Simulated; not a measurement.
Input of a run:

input.yaml

```yaml
crystal:
  lattice:
    - [0.0, 3.218, 3.218]
    - [3.218, 0.0, 3.218]
    - [3.218, 3.218, 0.0]
  atoms:
    - { symbol: La, position: [0.0, 0.0, 0.0] }
    - { symbol: Te, position: [0.5, 0.5, 0.5] }
hamiltonian:
  xc: blyp
  pseudopotentials: { kind: paw }
kpoints:
  mp_grid: { grid: [7, 7, 7] }
scf:
  occupations: { method: fermi_dirac, width: 0.05 }
output:
  forces: true
  stress: true
  eigenvalues: true
relax:
  f_tol: 0.01
  max_steps: 40
  cell: { stress_tol: 0.05 }
```

Potentials or basis: built-in PAW.

Command:

```sh
$ dft run input.yaml --threads 2 --pin off --max-ram 5632MiB --backend cpu --events-out ev --progress --plain --runs-dir out
```

Q: Estimate the relaxed cell.

A: a = 4.685 Å, b = 4.685 Å, c = 4.685 Å, α = 60.00°, β = 60.00°, γ = 60.00°.

Q: Estimate the relaxed volume.

A: 36.35 Å³/atom.

Q: Predict the space group after relaxing (to 0.05 Å).

A: Fm-3m (No. 225).

Q: What does it give for the band gap on the k mesh?

A: None (metal or under the smearing width).

Final structure:
```yaml
crystal:
  lattice:
    - [0.00000, 3.31271, 3.31271]
    - [3.31271, 0.00000, 3.31271]
    - [3.31271, 3.31271, 0.00000]
  atoms:
    - { symbol: La, position: [0.00000, 0.00000, 0.00000] }
    - { symbol: Te, position: [0.50000, 0.50000, 0.50000] }
```

Caveat: the PAW data sets come from PBE, with cores solved anew for the run's functional, which leaves a small shift of forces and pressure. Spin-orbit coupling is left out, which matters for the levels of La, Te.

Cost: the BLYP cell relaxation behind this (2 atoms in its input) took 4.4 s (wall time) on 2 threads of Arm Neoverse V2, with a peak memory of 0.36 GiB. The host was shared with other jobs. The program was a development build.
